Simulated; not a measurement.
# NaHF$_{2}$: clamped-ion strain scan

All numbers below come from DFT PBEsol, scalar-relativistic, plane waves, PAW. Cutoff 420 eV, Γ-centred 12×12×12 k-points, Gaussian smearing of 0.05 eV. No spin polarisation. Energies are free energies at this smearing, counted from the undisturbed cell; pressure is positive in compression.

The undisturbed cell (as given, not relaxed at this level; it stands at -4.0 GPa, and it needn't be the usual structure):

```
Na H F
1.0
     1.72845    0.99792    4.63887
    -1.72845    0.99792    4.63887
     0.00000   -1.99584    4.63887
Na H F
1 1 2
Direct
  0.00000 0.00000 0.00000
  0.50000 0.50000 0.50000
  0.41000 0.41000 0.41000
  0.59000 0.59000 0.59000
```

The cell is strained by ε times the Voigt pattern (0, 0, 0, 1, 0, 0) (xx, yy, zz, yz, xz, xy; engineering shear) with fractional coordinates fixed.

```csv
ε,ΔE (meV/atom),"stress summed along the pattern (GPa, tension positive)",pressure (GPa),gap on the mesh (eV)
-0.0400,?,-1.19,-4.0,6.60
-0.0300,0.9,-0.89,-4.0,6.61
-0.0200,0.4,-0.59,-4.0,6.62
-0.0100,0.1,-0.29,-4.0,6.62
0.0000,0.0,0.00,-4.0,6.63
0.0100,0.1,0.29,-4.0,?
0.0200,0.4,0.58,-4.0,6.62
0.0300,0.9,0.86,-4.0,6.61
0.0350,?,1.00,-4.0,?
0.0400,1.5,1.14,-4.0,6.60
```

**Question.** Give the withheld values.

**Answer.** ΔE (meV/atom) at ε = -0.0400: 1.6; gap on the mesh (eV) at ε = 0.0100: 6.62; ΔE (meV/atom) at ε = 0.0350: 1.2; gap on the mesh (eV) at ε = 0.0350: 6.61.

Timing: 10 of the runs behind this (PBEsol single point; inputs of 4 atoms) took 6 to 20 s of wall time each (median 14 s), on one thread of Arm Neoverse V1. Launch command: `dft run input.yaml --threads 1 --pin off --max-ram 2560MiB --backend cpu --events-out ev --progress --plain --runs-dir out`. The hosts were shared, so the times are rough. The program was a development build.
